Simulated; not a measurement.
**Varying the input for YP**

All trials start from this input:

```yaml
crystal:
  lattice:
    - [0.0, 2.831, 2.831]
    - [2.831, 0.0, 2.831]
    - [2.831, 2.831, 0.0]
  atoms:
    - { symbol: "Y", position: [0.5, 0.5, 0.5] }
    - { symbol: P, position: [0.0, 0.0, 0.0] }
basis:
  ecutwfc: 420
kpoints:
  mp_grid: { grid: [8, 8, 8] }
hamiltonian:
  xc: pbe
scf:
  occupations: { method: gaussian, width: 0.1 }
output:
  forces: true
  stress: true
  eigenvalues: true
```

Command:

```bash
dft run input.yaml --threads 1 --pin off --max-ram 1331MiB --backend cpu --events-out ev --progress --plain --runs-dir out
```

The run converges in 6 SCF iterations on 29 irreducible k-points: pressure 0.33 GPa, no gap.

The inputs are trials, many of them unsound on purpose. Their numbers show the effect of the settings and aren't properties of the material. Each trial's input is given as a difference from the reference's; energies are extrapolated to zero smearing where there is one, and pressure is positive in compression. Charged cells sit in a uniform background, and their pressures hang on that convention.

**Question.** Trial 1:

```diff
 crystal:
   atoms:
-    - { symbol: "Y", position: [0.5, 0.5, 0.5] }
+    - { symbol: "Y", position: [0.5, 0.5, 0.5], spin: 5.0 }
 basis:
-  ecutwfc: 420
+  ecutwfc: 410
 scf:
+  lower_state_search: "off"
+  eigensolver: { kind: davidson }
+  max_iter: 90
 output:
+  populations: true
+magnetization:
+  spin_polarized: true
```

How does this run end?

**Answer.** The run converges in 15 SCF iterations on 29 irreducible k-points: energy 0.05 meV per atom above the reference, pressure 0.33 GPa, no gap, cell moment 0.00 μB. It warns that the cutoff lies under the recommended one, 420 eV for these potentials; that the starting moments were lost.

**Question.** Trial 2:

```diff
-basis:
-  ecutwfc: 420
+basis: {}
 kpoints:
-  mp_grid: { grid: [8, 8, 8] }
+  mp_grid: { grid: [6, 5, 6] }
 hamiltonian:
+  hubbard: { sites: [{ species: "Y", l: d, u_eff: 5.6 }] }
```

What happens?

**Answer.** The run converges in 7 SCF iterations on 55 irreducible k-points: pressure 9.90 GPa, gap on the sampled k-points 0.80 eV (the reference is a metal, so it comes from the sampling or the changed settings). It warns that the mesh lowers the symmetry. Under a U the state reached may not be the lowest.

**Question.** Trial 3:

```diff
 crystal:
   lattice:
-    - [0.0, 2.831, 2.831]
-    - [2.831, 0.0, 2.831]
-    - [2.831, 2.831, 0.0]
+    - [-0.0415948201, 2.8836414268, 2.8565674067]
+    - [2.7362020142, 0.0445037092, 2.7704688774]
+    - [2.7961322202, 2.8574731034, -0.0154264967]
+total_charge: -0.1
 basis:
-  ecutwfc: 420
+  ecutwfc: 250
 kpoints:
-  mp_grid: { grid: [8, 8, 8] }
+  mp_grid: { grid: [2, 2, 2], shift: [0.07, 0.52, 0.91] }
 scf:
-  occupations: { method: gaussian, width: 0.1 }
+  occupations: { method: fixed }
+  mixing: { algorithm: msr1, beta: 0.38, ndim: 1 }
+  initial_density: { chi_scale: 0, normalization: atom }
+  max_iter: 98
+dielectric:
+  field_mesh: kpoints
```

How does this run end?

**Answer.** The program refuses the input:

```text
Error: dielectric: with output.stress: true / relax.cell: / md.ensemble: npt_langevin / elastic: — a dielectric run assembles no stress — the request is not carried onto its reference SCF, so the run would end without the tensor the deck asked for; drop the stress request and compute the stress in a separate scf run of the same crystal
```

Next try, with these keys changed back:

```diff
-dielectric:
-  field_mesh: kpoints
```

The program refuses the input:

```text
Error: inconsistent input (total_charge, scf.occupations.method): -0.1 gives a fractional electron count (16.100) which fixed/explicit occupations and the σ = 0 step fill (a smearing width below the step floor) cannot realise — use a smearing method with a finite width, such as fermi_dirac, or give a charge that leaves a whole count
```

Next try, with these keys changed back:

```diff
 scf:
-  occupations: { method: fixed }
+  occupations: { method: gaussian, width: 0.1 }
```

The run converges in 23 SCF iterations on 8 irreducible k-points: pressure -0.88 GPa (with the neutralising background of the charged cell) (unreliable at so low a cutoff), no gap. It warns that the cutoff lies under the recommended one, 420 eV for these potentials.

**Question.** Trial 4:

```diff
 kpoints:
-  mp_grid: { grid: [8, 8, 8] }
+  mp_grid: { grid: [4, 4, 4], shift: [0.72, 0.29, 0.69] }
 scf:
-  occupations: { method: gaussian, width: 0.1 }
+  occupations: { method: tetrahedron_uncorrected }
+magnetization:
+  spin_polarized: true
+  initial_magnetization: 2.0
```

What does the program give?

**Answer.** The run converges in 13 SCF iterations on 64 irreducible k-points: energy 8.26 meV per atom below the reference, pressure 0.34 GPa, gap on the sampled k-points 0.36 eV (the reference is a metal, so it comes from the sampling or the changed settings), cell moment 0.00 μB. It warns that the printed bands weren't solved further after the SCF; that the starting moments were lost; that the mesh lowers the symmetry.

**Question.** Trial 5:

```diff
+total_charge: -2
 scf:
-  occupations: { method: gaussian, width: 0.1 }
+  occupations: { method: tetrahedron }
+  mixing: { algorithm: msr1, beta: 0.078, ndim: 6 }
+  max_iter: 64
```

How does this run end?

**Answer.** The run converges in 8 SCF iterations on 29 irreducible k-points: pressure -33.91 GPa (with the neutralising background of the charged cell), no gap. It warns that the printed bands weren't solved further after the SCF; that forces and stress under tetrahedra may miss the energy's slope.

**Question.** Trial 6 (strained):

```diff
 crystal:
   lattice:
-    - [0.0, 2.831, 2.831]
-    - [2.831, 0.0, 2.831]
-    - [2.831, 2.831, 0.0]
+    - [-0.0458618268, 2.8653394695, 2.8678493809]
+    - [2.809558724, -0.0308027732, 2.8527903274]
+    - [2.7762249805, 2.8169466724, 0.0025309703]
 basis:
-  ecutwfc: 420
+  ecutwfc: "24 Ha"
+  precision: f64
 kpoints:
-  mp_grid: { grid: [8, 8, 8] }
+  mp_grid: { kspacing: 1.2 }
 scf:
-  occupations: { method: gaussian, width: 0.1 }
+  occupations: { method: tetrahedron }
+  max_iter: 30
+  convergence: { dr2_threshold: "1e-9 eV" }
```

How does this run end?

**Answer.** The run converges in 8 SCF iterations on 8 irreducible k-points: energy 602 meV per atom above the reference, pressure 2.58 GPa, no gap. It warns that the printed bands weren't solved further after the SCF; that the SCF threshold is loose for the stress; that forces and stress under tetrahedra may miss the energy's slope.

Wall times with 2 atoms in the input, where recorded: PBE single point (6 runs), 1.8 to 12 s each; PBE+U single point, 7.1 s. They ran on one thread (processor not recorded). The times give a sense of scale, and aren't a controlled comparison. The program was a development build.
